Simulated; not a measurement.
## Lattice dynamics at Γ of MgF2 (Pa-3)

Perturbation theory with PBEsol on the PBEsol cell, ground state and force constants on a 4×4×4 mesh. The values are computed, spin-unpolarised, and not measurements.

Space group Pa-3 (No. 205), cubic; conventional cell a = 4.954 Å, 10.13 Å³ an atom. Mg has 6 F at 2.02 Å; F has 3 Mg at 2.02 Å.

```
Mg F
1.0
     4.95413    0.00000    0.00000
     0.00000    4.95413    0.00000
     0.00000    0.00000    4.95413
Mg F
4 8
Direct
  0.00000 0.50000 0.50000
  0.50000 0.50000 0.00000
  0.50000 0.00000 0.50000
  0.00000 0.00000 0.00000
  0.34008 0.15992 0.84008
  0.15992 0.84008 0.34008
  0.84008 0.34008 0.15992
  0.65992 0.65992 0.65992
  0.34008 0.34008 0.34008
  0.15992 0.65992 0.84008
  0.84008 0.15992 0.65992
  0.65992 0.84008 0.15992
```

Optical modes without the longitudinal term:

| ω (cm⁻¹) | degeneracy | IR intensity, summed over the level ((D/Å)²/amu) |
| --- | --- | --- |
| 117 | 3 | 10.17 |
| 181 | 1 | 0.00 |
| 229 | 3 | 0.00 |
| 232 | 1 | 0.00 |
| 254 | 2 | 0.00 |
| 273 | 2 | 0.00 |
| 275 | 3 | 6.12 |
| 301 | 1 | 0.00 |
| 351 | 3 | 44.72 |
| 362 | 3 | 0.00 |
| 410 | 3 | 14.16 |
| 427 | 3 | 0.00 |
| 435 | 2 | 0.00 |
| 452 | 3 | 5.25 |

The zone-centre optical frequencies run from 117 to 452 cm⁻¹, none imaginary (the rest of the zone wasn't tested). With the long-range field the highest mode reaches 589 cm⁻¹. Of the real levels 5 are infrared active, the strongest at 351 cm⁻¹.

The clamped-ion dielectric constant comes out as 2.15 in all directions. With the ions relaxed, ε⁰ is 9.8 in all directions. Born charges, averaged over directions: Mg +2.07, F -1.04 e. The program notes that the ground state's band table doesn't vouch for all the bands that the response reads.

For comparison, on the r2SCAN cell the mean ε∞ is 2.05 with r2SCAN (ground state on 4×4×4; least gap 8.03 eV in its run on 6×6×6 and the special points).

Cost: 7 timed runs behind this took 16 to 64 s of wall time each (median 23 s), on one NVIDIA H100 GPU, with 2 threads of AMD EPYC 7R13 (Zen 3). Of these: r2SCAN single point (12 atoms), 16 s; PBE band structure (12 atoms), 16 s; PBE relaxation (12 atoms), 17 s; r2SCAN relaxation (12 atoms), 23 s; PBEsol relaxation (12 atoms), 28 s; PBEsol phonon run, 64 s. The times give a sense of scale, and aren't a controlled comparison. The hosts were shared, so the times are rough. The program was a development build.
